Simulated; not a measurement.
Input and command of a plane-wave DFT calculation:

```yaml
crystal:
  lattice:
    - [4.3101613102, 0.0, 0.0]
    - [-2.1550806551, 3.7327091891, 0.0]
    - [0.0, 0.0, 5.2687]
  atoms:
    - { symbol: Ba, position: [0.3333333333, 0.6666666667, 0.0] }
    - { symbol: Ga, position: [0.0, 0.0, 0.5506] }
    - { symbol: Ge, position: [0.6666666667, 0.3333333333, 0.4463] }
    - { symbol: H, position: [0.0, 0.0, 0.883] }
basis:
  ecutwfc: 500
kpoints:
  mp_grid: { grid: [12, 12, 6] }
hamiltonian:
  xc: r2scan
scf:
  occupations: { method: gaussian, width: 0.03 }
output:
  forces: true
  stress: true
  eigenvalues: true
  write_density: true
  write_potential: true
  elf: true
  volumetric_format: npy
```

```bash
dft run input.yaml --threads 1 --pin off --max-ram 2560MiB --backend cpu --events-out ev --progress --plain --runs-dir out
```

Processor: Arm Neoverse V1, 1 thread, on a host shared with other jobs.

Estimate time, memory and problem size.

About 62 s on 1 thread of Arm Neoverse V1, on a shared host, peak memory 0.59 GiB. It solves 23 bands at 100 k points (the mesh reduced by symmetry) with about 2173 plane waves, in 7 SCF iterations.
